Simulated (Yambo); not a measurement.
# MgSe (Fm-3m) in Yambo: a series of runs

The runs below take MgSe through GW quasiparticle levels, with PBE.

Everything below comes from runs of Yambo 5.3.0. Logs are shortened: lines on timing, memory, paths and dates and some standing lists are left out, and cuts for length are marked.

## 1. Starting point

Symmetry: Fm-3m, No. 225, cubic system. The conventional cell has a = 5.451 Å, b = 5.451 Å, c = 5.451 Å, α = 90.00°, β = 90.00°, γ = 90.00°. Se (site symmetry m-3m) is surrounded by 6 Mg at 2.73 Å. Mg (site symmetry m-3m) is surrounded by 6 Se at 2.73 Å.

## 2. GW quasiparticle levels, PBE

gw0.in reads:

```
gw0
dyson
el_el_corr
rim_cut
HF_and_locXC
ppa
em1d
RandQpts= 1000000
RandGvec= 50 RL
EXXRLvcs= 86 Ry
VXCRLvcs= 86 Ry
Chimod= "HARTREE"
% BndsRnXp
 1 | 113 |
%
NGsBlkXp= 6 Ry
% LongDrXp
 1 | 1 | 1 |
%
PPAPntXp= 27.21138 eV
% GbndRnge
 1 | 113 |
%
GTermKind= "BG"
DysSolver= "n"
ExtendOut
% QPkrange
 1 | 8 | 11 | 17 |
%
```

scf.in reads:

```
&CONTROL
  calculation = 'scf'
  prefix = 'pwscf'
  outdir = './tmp'
  pseudo_dir = './pseudo'
/
&SYSTEM
  ibrav = 0
  nat = 2
  ntyp = 2
  ecutwfc = 86
  nbnd = 20
  occupations = 'smearing'
  smearing = 'fd'
  degauss = 0.00367493
  force_symmorphic = .true.
/
&ELECTRONS
  conv_thr = 4d-10
  electron_maxstep = 120
  mixing_beta = 0.5
/
ATOMIC_SPECIES
Se    78.9710 Se.upf
Mg    24.3050 Mg.upf
CELL_PARAMETERS angstrom
   0.0000000000    2.7255000000    2.7255000000
   2.7255000000    0.0000000000    2.7255000000
   2.7255000000    2.7255000000    0.0000000000
ATOMIC_POSITIONS crystal
Se     0.5000000000    0.5000000000    0.5000000000
Mg     0.0000000000    0.0000000000    0.0000000000
K_POINTS automatic
8 8 8 0 0 0
```

nscf.in reads:

```
&CONTROL
  calculation = 'nscf'
  prefix = 'pwscf'
  outdir = './tmp'
  pseudo_dir = './pseudo'
/
&SYSTEM
  ibrav = 0
  nat = 2
  ntyp = 2
  ecutwfc = 86
  nbnd = 113
  occupations = 'fixed'
  force_symmorphic = .true.
/
&ELECTRONS
  conv_thr = 1d-08
  diago_full_acc = .true.
  diago_thr_init = 1d-06
/
ATOMIC_SPECIES
Se    78.9710 Se.upf
Mg    24.3050 Mg.upf
CELL_PARAMETERS angstrom
   0.0000000000    2.7255000000    2.7255000000
   2.7255000000    0.0000000000    2.7255000000
   2.7255000000    2.7255000000    0.0000000000
ATOMIC_POSITIONS crystal
Se     0.5000000000    0.5000000000    0.5000000000
Mg     0.0000000000    0.0000000000    0.0000000000
K_POINTS automatic
4 4 4 0 0 0
```

gw0_1.in reads:

```
gw0
dyson
el_el_corr
rim_cut
HF_and_locXC
ppa
em1d
RandQpts= 1000000
RandGvec= 50 RL
EXXRLvcs= 86 Ry
VXCRLvcs= 86 Ry
Chimod= "HARTREE"
% BndsRnXp
 1 | 113 |
%
NGsBlkXp= 6 Ry
% LongDrXp
 1 | 1 | 1 |
%
PPAPntXp= 27.21138 eV
% GbndRnge
 1 | 113 |
%
GTermKind= "BG"
DysSolver= "n"
ExtendOut
% QPkrange
 1 | 8 | 11 | 17 |
%
GfnQPdb= "E < gw0/ndb.QP"
```

gw0_2.in reads:

```
gw0
dyson
el_el_corr
rim_cut
HF_and_locXC
ppa
em1d
RandQpts= 1000000
RandGvec= 50 RL
EXXRLvcs= 86 Ry
VXCRLvcs= 86 Ry
Chimod= "HARTREE"
% BndsRnXp
 1 | 113 |
%
NGsBlkXp= 6 Ry
% LongDrXp
 1 | 1 | 1 |
%
PPAPntXp= 27.21138 eV
% GbndRnge
 1 | 113 |
%
GTermKind= "BG"
DysSolver= "n"
ExtendOut
% QPkrange
 1 | 8 | 11 | 17 |
%
GfnQPdb= "E < gw0_1/ndb.QP"
```

gw0_3.in reads:

```
gw0
dyson
el_el_corr
rim_cut
HF_and_locXC
ppa
em1d
RandQpts= 1000000
RandGvec= 50 RL
EXXRLvcs= 86 Ry
VXCRLvcs= 86 Ry
Chimod= "HARTREE"
% BndsRnXp
 1 | 113 |
%
NGsBlkXp= 6 Ry
% LongDrXp
 1 | 1 | 1 |
%
PPAPntXp= 27.21138 eV
% GbndRnge
 1 | 113 |
%
GTermKind= "BG"
DysSolver= "n"
ExtendOut
% QPkrange
 1 | 8 | 11 | 17 |
%
GfnQPdb= "E < gw0_2/ndb.QP"
```

Potentials or basis: PseudoDojo 0.4.1 SR PBE standard.

The run is started by

```sh
OMP_NUM_THREADS=1 pw.x -in scf.in > scf.out
OMP_NUM_THREADS=1 pw.x -in nscf.in > nscf.out
cd tmp/pwscf.save; p2y; mv SAVE ../..; cd ../..
OMP_NUM_THREADS=1 yambo
OMP_NUM_THREADS=1 yambo -F gw0.in -J gw0 -C gw0_out
mkdir -p gw0_1; ln -s $PWD/gw0/ndb.pp* gw0_1/
OMP_NUM_THREADS=1 yambo -F gw0_1.in -J gw0_1 -C gw0_1_out
# levels in gw0_1/ndb.QP reset to Eo + Z (Sx + Sc(Eo) - Vxc - shift), the shift holding the valence top or Fermi level at zero
mkdir -p gw0_2; ln -s $PWD/gw0/ndb.pp* gw0_2/
OMP_NUM_THREADS=1 yambo -F gw0_2.in -J gw0_2 -C gw0_2_out
# levels in gw0_2/ndb.QP reset to Eo + Z (Sx + Sc(Eo) - Vxc - shift), the shift holding the valence top or Fermi level at zero
mkdir -p gw0_3; ln -s $PWD/gw0/ndb.pp* gw0_3/
OMP_NUM_THREADS=1 yambo -F gw0_3.in -J gw0_3 -C gw0_3_out
# levels in gw0_3/ndb.QP reset to Eo + Z (Sx + Sc(Eo) - Vxc - shift), the shift holding the valence top or Fermi level at zero
```

Yambo's report:

```text
[... sections 02.01 to 02.04 as in the set-up run ...]

[... 5 lines left out ...]
  [X] Bosonic    Temperature                        :  0.000000  0.000000 [eV K]
  [X] Finite Temperature mode                       : no
  [X] El. density                                   :  0.64210E+24 [cm-3]
  [X] Fermi Level                                   :  8.072214 [eV]

  [X] === Gaps and Widths ===
  [X] Conduction Band Min                           :  1.815999 [eV]
  [X] Valence Band Max                              :  0.000000 [eV]
  [X] Filled Bands                                  :  13
  [X] Empty Bands                                   :   14  113
  [X] Direct Gap                                    :  2.597870 [eV]
  [X] Direct Gap localized at k                     :  1
  [X] Indirect Gap                                  :  1.815999 [eV]
  [X] Indirect Gap between kpts                     :   1   7
  [X] Last valence band width                       :  2.547104 [eV]
  [X] 1st conduction band width                     :  3.006945 [eV]

 [03] Transferred momenta grid and indexing
 ==========================================

 IBZ Q-points                                      :   8
 BZ  Q-points                                      :   64

 K/Q-points units:
 rlu = crystal or reduced units; cc = cartesian coordinates; iku = interal k-units

 Q [1]          [rlu]:  0.000000  0.000000  0.000000
 Q [2]          [rlu]: -0.29636E-17 -0.29636E-17  0.25000
 Q [3]          [rlu]:  0.59272E-17  0.59272E-17 -0.50000
 Q [4]          [rlu]:  0.22051E-17  0.25000      0.25000
 Q [5]          [rlu]:  0.22525E-16  0.25000      0.50000
 Q [6]          [rlu]:  0.59272E-17  0.25000     -0.25000
 Q [7]          [rlu]: -0.44101E-17 -0.50000     -0.50000
 Q [8]          [rlu]:  0.250000 -0.500000 -0.250000

 [04] Coloumb potential Random Integration (RIM)
 ===============================================

  [04.01] RIM initialization
  ==========================

  * Diagonal components only detected *

[... 289 lines left out ...]
   B=15 Eo=  7.45 E=  8.10 E-Eo=  0.65 Re(Z)=0.82 Im(Z)= 0.756610E-3 nlXC= -4.15611 lXC= -9.35333 So= -4.40170
   B=16 Eo=  7.45 E=  8.10 E-Eo=  0.64 Re(Z)=0.82 Im(Z)= 0.749563E-3 nlXC= -4.15612 lXC= -9.35333 So= -4.40879
   B=17 Eo=  7.45 E=  8.09 E-Eo=  0.64 Re(Z)=0.82 Im(Z)= 0.757411E-3 nlXC= -4.15613 lXC= -9.35333 So= -4.41643
[... 37 lines left out ...]
  QP [eV] @ K [6] (iku):  0.000000 -0.250000  0.250000
   B=11 Eo= -3.87 E= -5.20 E-Eo= -1.33 Re(Z)=0.78 Im(Z)= 0.270709E-2 nlXC= -15.9448 lXC= -11.7165 So=  2.52740
   B=12 Eo= -2.42 E= -3.81 E-Eo= -1.39 Re(Z)=0.80 Im(Z)=-0.744311E-2 nlXC= -15.9229 lXC= -12.0292 So=  2.14971
   B=13 Eo= -0.63 E= -2.16 E-Eo= -1.53 Re(Z)=0.80 Im(Z)=-0.139634E-2 nlXC= -17.0385 lXC= -13.2148 So=  1.90374
   B=14 Eo=  4.82 E=  5.54 E-Eo=  0.72 Re(Z)=0.82 Im(Z)=-0.979802E-3 nlXC= -5.23950 lXC= -10.2751 So= -4.15782
   B=15 Eo=  6.83 E=  7.21 E-Eo=  0.37 Re(Z)=0.80 Im(Z)=-0.517277E-2 nlXC= -7.78155 lXC= -12.6356 So= -4.38916
   B=16 Eo=  7.11 E=  7.87 E-Eo=  0.76 Re(Z)=0.80 Im(Z)=-0.108459E-2 nlXC= -5.38308 lXC= -10.8916 So= -4.56537
   B=17 Eo=  7.58 E=  8.04 E-Eo=  0.46 Re(Z)=0.80 Im(Z)=-0.132650E-2 nlXC= -6.05252 lXC= -10.9332 So= -4.31043

  QP [eV] @ K [7] (iku): -0.500000  0.000000  0.000000
   B=11 Eo= -4.25 E= -5.61 E-Eo= -1.36 Re(Z)=0.77 Im(Z)=  0.02125 nlXC=-15.92861 lXC=-11.40272 So=  2.75762
   B=12 Eo= -1.78 E= -3.26 E-Eo= -1.48 Re(Z)=0.79 Im(Z)=-0.132836E-2 nlXC= -16.6366 lXC= -12.6270 So=  2.14169
   B=13 Eo= -1.78 E= -3.26 E-Eo= -1.48 Re(Z)=0.79 Im(Z)=-0.132822E-2 nlXC= -16.6366 lXC= -12.6270 So=  2.14032
   B=14 Eo=  1.82 E=  2.39 E-Eo=  0.58 Re(Z)=0.82 Im(Z)=-0.125825E-2 nlXC= -6.29569 lXC= -10.6182 So= -3.61952
   B=15 Eo=  3.99 E=  4.65 E-Eo=  0.67 Re(Z)=0.82 Im(Z)=-0.124267E-2 nlXC= -4.21536 lXC= -8.88139 So= -3.85308
   B=16 Eo= 11.74 E= 12.01 E-Eo=  0.27 Re(Z)=0.81 Im(Z)=  0.01730 nlXC= -7.47610 lXC=-13.09230 So= -5.28786
   B=17 Eo= 12.20 E= 12.61 E-Eo=  0.41 Re(Z)=0.70 Im(Z)= -0.06537 nlXC= -5.88574 lXC=-12.15262 So= -5.67856

  QP [eV] @ K [8] (iku): -0.500000  0.250000  0.000000
   B=11 Eo= -3.31 E= -4.67 E-Eo= -1.36 Re(Z)=0.78 Im(Z)=-0.316861E-2 nlXC= -15.8687 lXC= -11.6947 So=  2.44086
   B=12 Eo= -3.31 E= -4.68 E-Eo= -1.37 Re(Z)=0.78 Im(Z)=-0.313244E-2 nlXC= -15.8687 lXC= -11.6947 So=  2.42650
   B=13 Eo= -2.55 E= -3.82 E-Eo= -1.28 Re(Z)=0.79 Im(Z)=-0.837271E-2 nlXC= -15.5125 lXC= -11.8949 So=  2.00508
   B=14 Eo=  4.56 E=  4.86 E-Eo=  0.31 Re(Z)=0.81 Im(Z)=-0.511743E-3 nlXC= -7.83232 lXC= -12.0029 So= -3.78989
   B=15 Eo=  7.00 E=  7.77 E-Eo=  0.77 Re(Z)=0.81 Im(Z)=  0.01332 nlXC= -5.20756 lXC=-10.83668 So= -4.67841
   B=16 Eo=  7.59 E=  8.11 E-Eo=  0.52 Re(Z)=0.81 Im(Z)=-0.703881E-3 nlXC= -5.40717 lXC= -10.4274 So= -4.37422
   B=17 Eo=  7.59 E=  8.11 E-Eo=  0.52 Re(Z)=0.81 Im(Z)=-0.801937E-3 nlXC= -5.40716 lXC= -10.4274 So= -4.37281

  [WR./gw0//ndb.QP]---------------------------------------------------------------
   Lattice constants                                :  5.150449  5.150449  5.150449
   Coulomb cutoff potential                         : none
   Electronic Temperature                           :  0.000000 [K]
   Bosonic    Temperature                           :  0.000000 [K]
   Green`s function   energies                      : Perdew, Burke & Ernzerhof(X)+Perdew, Burke & Ernzerhof(C)
   wavefunctions                                    : Perdew, Burke & Ernzerhof(X)+Perdew, Burke & Ernzerhof(C)
   PPA    diel. fun.  energies                      : Perdew, Burke & Ernzerhof(X)+Perdew, Burke & Ernzerhof(C)
   wavefunctions                                    : Perdew, Burke & Ernzerhof(X)+Perdew, Burke & Ernzerhof(C)
   QP tot states                                    :   56
   GW solver                                        : Newton
   GW approximation                                 : PPA
   PPA imaginary Energy                             :  27.21138 ev
   RIM G`s                                          :   51
   RIM random pts                                   :  1000000
   dS/dw steps                                      :  2
   dS/dw step                                       :  0.100000 ev
   X G`s                                            :   89 used
   X G`s                                            :   89 disk
   X bands                                          :    1  113
   X poles                                          :  100.0000 o/o
   X e/h E range                                    : -1.000000 -1.000000 ev
   X Hxc Kernel                                     : HARTREE
   X BZ energy Double Grid                          : no
   X Optical Averaged directions                    : none
   Sc/G bands                                       :    1  113
   Sc/G damping                                     :  0.100000 ev
   Sc bands terminator                              : yes
   Sc terminator kind                               : BG
   Sc Terminator pole                               :  40.81708
   Sx RL components                                 :   3719

   QP @ state[ 1 ] K range                          :   1   8
   QP @ state[ 1 ] b range                          :  11  17
   GF energies kind                                 : Perdew, Burke & Ernzerhof(X)+Perdew, Burke & Ernzerhof(C)
   GF WF`s kind                                     : Perdew, Burke & Ernzerhof(X)+Perdew, Burke & Ernzerhof(C)
   Xs energies kind                                 : Perdew, Burke & Ernzerhof(X)+Perdew, Burke & Ernzerhof(C)
   Xs WF`s kind                                     : Perdew, Burke & Ernzerhof(X)+Perdew, Burke & Ernzerhof(C)
```

r_setup:

```text
[02] CORE Variables Setup
 =========================

  [02.01] Unit cells
  ==================

  Cell kind             :  FCC
  Atoms in the cell     :  Se  Mg
  number of Se atoms    :  1
  number of Mg atoms    :  1

[... 263 lines left out ...]
  =================

   [03.01.01] Sigma indexes
   ========================

   [WR./SAVE//ndb.kindx]-----------------------------------------------------------
    Fragmentation                                    : no
    Polarization last K ( bz)                        :   64
    Polarization last K (ibz)                        :   8
    QP states                                        :   1   8
    X grid is uniform                                : yes
    Grids (string)                                   :  X S
    Grids (int-vector)                               :  1  0  0  1
```

o-gw0.qp:

```text
# GW solver                                       : Newton
# GW approximation                                : PPA
# PPA imaginary Energy                            :   27.2113800    [ev]
[... 85 lines left out ...]
         8                 16                 7.592534           8.113026           0.520492          -10.42741          -5.407166          -4.374224          -4.499757          -6.561958           0.805705          -0.703881E-3       -15.91552           41.35660
         8                 17                 7.592534           8.114173           0.521639          -10.42741          -5.407165          -4.372810          -4.498611          -6.561380           0.805719          -0.801937E-3       -15.97160           41.21139
#
```

What came out:

```yaml
Band_gap_on_the_k_mesh_mean-field_level: 1.82 eV, indirect (least direct gap 2.60 eV)
Quasiparticle_gap: 4.26 eV
Least_direct_quasiparticle_gap: 5.00 eV
Quasiparticle_gap_at_Γ: 5.00 eV
Band_gap_of_the_same_states_before_the_correction: 1.82 eV
```

Quasiparticle terms (eV):
| k point | band | Kohn-Sham level | Vxc | Σx | Σc | Z | result |
| --- | --- | --- | --- | --- | --- | --- | --- |
| (0.000, 0.000, 0.000) | 11 | 0.00 | -13.77 | -17.55 | 1.97 | 0.80 | -0.01 |
| (0.000, 0.000, 0.000) | 12 | 0.00 | -13.77 | -17.55 | 1.99 | 0.80 | 0.00 |
| (0.000, 0.000, 0.000) | 13 | 0.00 | -13.77 | -17.55 | 1.97 | 0.80 | -0.02 |
| (0.000, 0.000, 0.000) | 14 | 2.60 | -12.53 | -8.11 | -3.36 | 0.84 | 5.00 |
| (0.000, 0.000, 0.000) | 15 | 7.45 | -9.35 | -4.16 | -3.94 | 0.84 | 10.02 |
| (0.000, 0.000, 0.000) | 16 | 7.45 | -9.35 | -4.16 | -3.95 | 0.84 | 10.01 |
| (0.000, 0.000, 0.000) | 17 | 7.45 | -9.35 | -4.16 | -3.95 | 0.84 | 10.01 |
| (0.000, 0.000, 0.250) | 11 | -3.01 | -12.21 | -16.13 | 2.40 | 0.79 | -2.81 |
| (0.000, 0.000, 0.250) | 12 | -0.32 | -13.47 | -17.28 | 2.02 | 0.80 | -0.32 |
| (0.000, 0.000, 0.250) | 13 | -0.32 | -13.47 | -17.28 | 2.02 | 0.80 | -0.32 |
| (0.000, 0.000, 0.250) | 14 | 4.13 | -11.29 | -6.67 | -3.49 | 0.84 | 6.58 |
| (0.000, 0.000, 0.250) | 15 | 7.10 | -10.24 | -4.84 | -3.99 | 0.84 | 9.77 |
| (0.000, 0.000, 0.250) | 16 | 7.10 | -10.24 | -4.84 | -4.00 | 0.84 | 9.77 |
| (0.000, 0.000, 0.250) | 17 | 7.78 | -11.96 | -7.01 | -3.97 | 0.83 | 10.08 |
| (0.000, 0.000, -0.500) | 11 | -4.94 | -11.15 | -15.81 | 3.08 | 0.75 | -4.79 |
| (0.000, 0.000, -0.500) | 12 | -0.58 | -13.28 | -17.17 | 2.09 | 0.80 | -0.59 |
| (0.000, 0.000, -0.500) | 13 | -0.58 | -13.28 | -17.17 | 2.07 | 0.80 | -0.60 |
| (0.000, 0.000, -0.500) | 14 | 3.83 | -10.50 | -5.80 | -3.46 | 0.84 | 6.39 |
| (0.000, 0.000, -0.500) | 15 | 6.12 | -10.32 | -5.05 | -3.84 | 0.84 | 8.82 |
| (0.000, 0.000, -0.500) | 16 | 6.12 | -10.32 | -5.05 | -3.85 | 0.84 | 8.82 |

Caveat: the k mesh is coarse (spacing up to 0.50 Å⁻¹), so the values aren't converged; the potentials hold a filled d shell without the s and p states of that shell, which can shift GW gaps by tenths of an eV, either way; between passes the levels were reset to the linearisation about the Kohn-Sham level, since this version mixes two points of expansion; the levels printed in its table differ; this version prints the column dSc/dw multiplied by 27.2; the terminator is approximate in this version, by hundredths of an eV. A k mesh can miss the band edges.

(Part 1 of 2 ends here.)

A run of the Yambo calculation behind this (2 atoms in its input) needed 18 min of wall time on one thread of Arm Neoverse V1. The host was shared with other jobs. The ground-state run before it isn't counted.
